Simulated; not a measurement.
# TiRu: stiffness from a series of strains

```
CELL_PARAMETERS angstrom
3.06700 0.00000 0.00000
0.00000 3.06700 0.00000
0.00000 0.00000 3.06700
ATOMIC_POSITIONS crystal
Ti 0.50000 0.50000 0.50000
Ru 0.00000 0.00000 0.00000
```

Atom numbers follow the list: Ti1, Ru2.

The conventional cell has a = 3.067 Å, b = 3.067 Å, c = 3.067 Å, α = 90.00°, β = 90.00°, γ = 90.00°. Ti (atom 1) is surrounded by 8 Ru at 2.66 Å. Ru (atom 2) has 8 Ti at 2.66 Å as nearest neighbours.

The cell comes from COD entry 1527977, which wasn't checked; take it as a given geometry.

Computed with DFT, PBEsol, all-electron LAPW, scalar-relativistic.

Settings: a Γ-centred 12×12×12 k mesh, Fermi–Dirac smearing of 0.05 eV, basis error target 0.5 meV/atom, no spin polarisation.

The strain is applied along the Cartesian axes of the cell as listed (the other components stay zero). Fractional coordinates are held (clamped ions).

σ is the change of stress from the unstrained cell, whose pressure is -4.62 GPa (positive in compression); in σ tension is positive, so slopes are stress–strain coefficients at that pressure. In a metal the k mesh adds noise.

Only quantities that a quadratic follows smoothly over the whole series are listed; rougher ones are left out.

```csv
εxx = εyy,σzz (GPa),σxx (GPa)
-0.0200,-5.11,-11.66
-0.0100,-2.41,-5.55
0.0000,0.00,0.00
0.0200,3.93,9.65
```

**Question.** Fit the series and read off the stiffness at zero strain.

**Answer.** Least-squares fits y = p0 + p1 x + p2 x² to the rows give σzz (GPa): p1 = 226, p2 = -1500; σxx (GPa): p1 = 533, p2 = -2500. So 2 C12 = 226 GPa and C11 + C12 = 533 GPa.

**Question.** One run, at εxx = εyy = 0.0100, is withheld. Predict its row.

**Answer.** The fits give 2.11, 5.08; the run gave 2.10, 5.06.

Time and hardware: 5 timed runs behind this (inputs of 2 atoms) took 32 to 73 s of wall time each (median 61 s), on one thread of Arm Neoverse V2. Launch command: `dft run input.yaml --threads 1 --pin off --max-ram 3072MiB --backend cpu --events-out ev --progress --plain --runs-dir out`. The hosts were shared, so the times are rough. The program was a development build.
